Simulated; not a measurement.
The elements of this relaxed crystal are hidden behind letters.

```
lattice vectors (Å)
   3.0813    0.0000    0.0000
   0.0000    3.0813    0.0000
   0.0000    0.0000    3.0813
fractional positions
X 0.5000 0.5000 0.5000
Z 0.0000 0.0000 0.0000
```

Theory: DFT PBE, scalar-relativistic, plane waves, PAW. Plane waves to 420 eV, an 18×18×18 mesh through Γ for the 2-atom cell and 0.10 eV Gaussian smearing; no spin polarisation.

| Property | Result |
| --- | --- |
| Space group | Pm-3m (No. 221) |
| Conventional cell | a = 3.081 Å |
| Volume per atom | 14.63 Å³ |
| Density | 8.45 g/cm³ |
| Energy over the elements | −0.75 eV/atom |
| Gap on the 18×18×18 mesh of the 2-atom cell | 0 eV (a metal) |

Energies are uncorrected and count from the elements' standard states at the same level.

Problem. X is a d-block element of period 4 and Z is a d-block element of period 5. Which elements are they?

Solution. X = Ti, Z = Ru, so the formula is TiRu, here in the caesium chloride type. Density times volume gives a mean mass of 8.45 × 14.63/1.6605 = 74.4 u per atom, and this set has 74.5 u. Around Ti lie 8 Ru at 2.67 Å and 6 Ti at 3.08 Å; around Ru lie 8 Ti at 2.67 Å and 6 Ru at 3.08 Å. Other sets within the hints have nearly the same mass, so mass alone doesn't settle it; this one was computed.

A later test with randomly moved atoms came back to the same energy, though modes that don't fit the test's cell weren't probed.

Wall times with 2 atoms in the input, where recorded: PBE single point (2 runs), 2.2 to 4.8 s each; PBE cell relaxation, 52 s. They ran on one thread of AMD EPYC (Zen 3). Launch command: `dft run input.yaml --threads 1 --pin off --max-ram 2560MiB --backend cpu --events-out ev --progress --plain --runs-dir out`. This isn't a like-for-like benchmark. The hosts were shared, so the times are rough. The program was a development build.
